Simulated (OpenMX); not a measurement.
The system is In2Pt (Damiaoite).

```
Pt In
1.0
     0.00000    3.18200    3.18200
     3.18200    0.00000    3.18200
     3.18200    3.18200    0.00000
Pt In
1 2
Direct
  0.00000 0.00000 0.00000
  0.75000 0.75000 0.75000
  0.25000 0.25000 0.25000
```

Base run:

| Item | Value |
| --- | --- |
| Program | OpenMX 3.8.5 |
| Functional | PBE |
| Potentials or basis | OpenMX 2013 PBE set, Pt7.0-s3p2d2f1, In7.0-s3p2d2, grid cutoff 500 Ry |
| k mesh | 5 × 5 × 5 |
| Occupations | fermi-dirac, width 0.05 eV |
| Spin | no spin polarisation |

Its results: band gap on the k mesh none (metal or under the smearing width); pressure 8.6 GPa.

Question: The run is repeated on the same cell with these changes: dispersion from none to D3(BJ). What comes out?

Answer: Band gap on the k mesh none (metal or under the smearing width); pressure 5.0 GPa.

Dispersion adds attraction, which lowers the pressure at fixed volume and, as a term added to the energy, leaves the levels alone.

Caveats: the basis of atomic orbitals isn't converged, which shifts pressures, moduli and gaps; pairwise dispersion overbinds metals, which lowers pressure and volume (some runs).

Wall times with 3 atoms in the input: PBE single point, 82 s; PBE+D3(BJ) single point, 87 s. They ran on one thread of AMD EPYC 9R45 (Zen 5). This isn't a like-for-like benchmark. The hosts were shared with other jobs.
